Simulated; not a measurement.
EuGe3Ir:

```
Ir Eu Ge
1.0
    -2.23615    2.23615    5.06737
     2.23615   -2.23615    5.06737
     2.23615    2.23615   -5.06737
Ir Eu Ge
1 1 3
Direct
  0.34772 0.34772 0.00000
  0.00035 0.00035 0.00000
  0.58438 0.58438 0.00000
  0.74508 0.24508 0.50000
  0.24508 0.74508 0.50000
```

The cell is a database's computed one.

| Item | Value |
| --- | --- |
| Program | unnamed code |
| Task | relaxation of cell and atoms |
| Functional | PBE |
| Dispersion | D4 |
| Potentials or basis | built-in PAW |
| Cutoff | 420 eV (not typed: the program's choice for these potentials) |
| k mesh | 8 × 8 × 8 |
| Occupations | fermi-dirac, width 0.05 eV |
| Spin | collinear spin, ferromagnetic start |
| Starting moments | [0.6, 7.0, 0.0, 0.0, 0.0] μB |

At the start: volume 20.27 Å³/atom.

Q: Where does the relaxation end?

A: It ends after 5 steps and the volume is 19.45 Å³/atom (-4.1 %); space group I4mm (No. 107, to 0.05 Å); moment 6.72 μB per cell.

Step by step:
| step | energy change (eV) | largest force (eV/Å) | volume (Å³) |
| --- | --- | --- | --- |
| 1 | 0.0000 | 0.1601 | 101.36 |
| 2 | -0.0485 | 0.0752 | 95.65 |
| 3 | -0.0568 | 0.0126 | 97.35 |
| 4 | -0.0570 | 0.0009 | 97.23 |
| 5 | -0.0554 | 0.0009 | 97.23 |

Final structure:
```
CELL_PARAMETERS angstrom
-2.20017 2.20017 5.02121
2.20017 -2.20017 5.02121
2.20017 2.20017 -5.02121
ATOMIC_POSITIONS crystal
Ir 0.34946 0.34946 0.00000
Eu 0.00141 0.00141 0.00000
Ge 0.58655 0.58655 0.00000
Ge 0.74259 0.24259 0.50000
Ge 0.24259 0.74259 0.50000
```

Caveat: the plane-wave basis is chosen anew once the cell has moved, so the energies of steps on either side of that aren't comparable; without U or exact exchange the f levels are misplaced, which can close gaps and shift moments and volumes; pairwise dispersion overbinds metals, which lowers pressure and volume.

Cost: the PBE+D4 cell relaxation behind this (5 atoms in its input) took 1.9 min (wall time) on 2 threads of Intel Xeon 6975P-C (Granite Rapids), with a peak memory of 0.77 GiB. Launch command: `dft run input.yaml --threads 2 --pin off --max-ram 5632MiB --backend cpu --events-out ev --progress --plain --runs-dir out`. The host was shared, so the time is rough. The program was a development build.
